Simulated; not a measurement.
# K₂CO₃: field gradients against cell size

Reference cell: a computed structure from the Materials Project (it need not be an observed phase) whose atoms were relaxed with PBE, the cell held.

Space group P6_3/mmc (No. 194); a = 5.7421, c = 6.8159 Å, γ = 120.00°.

```csv
site,Wyckoff,site symmetry,x,y,z
K1,2c,-6m2,0.6667,0.3333,0.7500
K3,2a,-3m.,0.0000,0.0000,0.5000
C,2d,-6m2,0.3333,0.6667,0.7500
O,6h,mm2,0.5943,0.7972,0.7500
```

One atom of each set is listed.

Method: Kohn–Sham DFT, PBE, plane waves and PAW, scalar-relativistic, 420 eV cutoff, Γ-centred 4×4×3 k-points, Fermi–Dirac smearing 0.02 eV.

The cell is scaled uniformly, and the ions keep their fractional positions. The k-mesh differs between the runs (5×5×3 at 0.95, 4×4×3 at 1.00, 4×4×3 at 1.02), which moves gradients too.

```tsv
V/V₀	K1 V_zz (η)	K3 V_zz (η)	C V_zz (η)	O V_zz (η)
0.95	4.75 (0.00)	-0.65 (0.00)	2.72 (0.00)	-11.37 (0.92)
1.00	4.33 (0.00)	-0.49 (0.00)	2.62 (0.00)	-11.64 (0.99)
1.02	?	?	?	?
```

Question: Fill in the row for V/V₀ = 1.02 (V_zz in 10²¹ V/m²).

Answer: K1: 4.18 (0.00), K3: -0.44 (0.00), C: 2.58 (0.00), O: 11.85 (0.98). Logarithmic slopes d ln|V_zz|/d ln V over the series, for the sites that change steadily: K1 -1.8, K3 -5.4, C -0.7. Point charges on a uniformly scaled lattice would give −1; charge that moves in the bonds makes the difference. Slopes far above 3 in size belong to small values that are left over from large contributions.

The atoms aren't relaxed in the scaled cells (forces up to 1.3 eV/Å): every bond scales with the cell, where a real crystal would keep its stiff bonds nearly fixed.

On some sites the largest principal value moves to another axis along the series, and the sign of V_zz can flip with it.

Run times: 3 timed runs behind this (inputs of 12 atoms) took 7.4 to 13 s of wall time each, on one thread of Arm Neoverse V1. Launch command: `dft run input.yaml --threads 1 --pin off --max-ram 3072MiB --backend cpu --events-out ev --progress --plain --runs-dir out`. The hosts were shared, so the times are rough. The program was a development build.
